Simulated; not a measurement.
BeCo:

```
Co Be
1.0
     2.60600    0.00000    0.00000
     0.00000    2.60600    0.00000
     0.00000    0.00000    2.60600
Co Be
1 1
Direct
  0.50000 0.50000 0.50000
  0.00000 0.00000 0.00000
```

Base run:

```yaml
Program: an electronic-structure code
Functional: LDA
Potentials_or_basis: all-electron LAPW, scalar-relativistic
Cutoff: 277 eV
Density_cutoff: 1108 eV
Basis_error_allowed: 0.001 eV/atom
k_mesh: 10 × 10 × 10
Occupations: fermi-dirac, width 0.05 eV
Spin: collinear spin, ferromagnetic start
Starting_moments: "[2.0, 0.0] μB"
```

Its results: pressure -15.6 GPa; net moment 0.40 μB per cell; site moments Co +0.42; Be -0.01 μB.

Question: The run is repeated on the same cell with these changes: functional from LDA to r2SCAN. What comes out?

Answer: Pressure -7.1 GPa; net moment 0.58 μB per cell; site moments Co +0.66; Be -0.04 μB.

Not every run made on this cell is shown here.

Wall time of the runs with 2 atoms in the input: LDA band structure, 10 s; r2SCAN band structure, 22 s. They ran on 2 threads of Arm Neoverse V2. Each time covers all that its run computed. The hosts were shared with other jobs. The program was a development build.
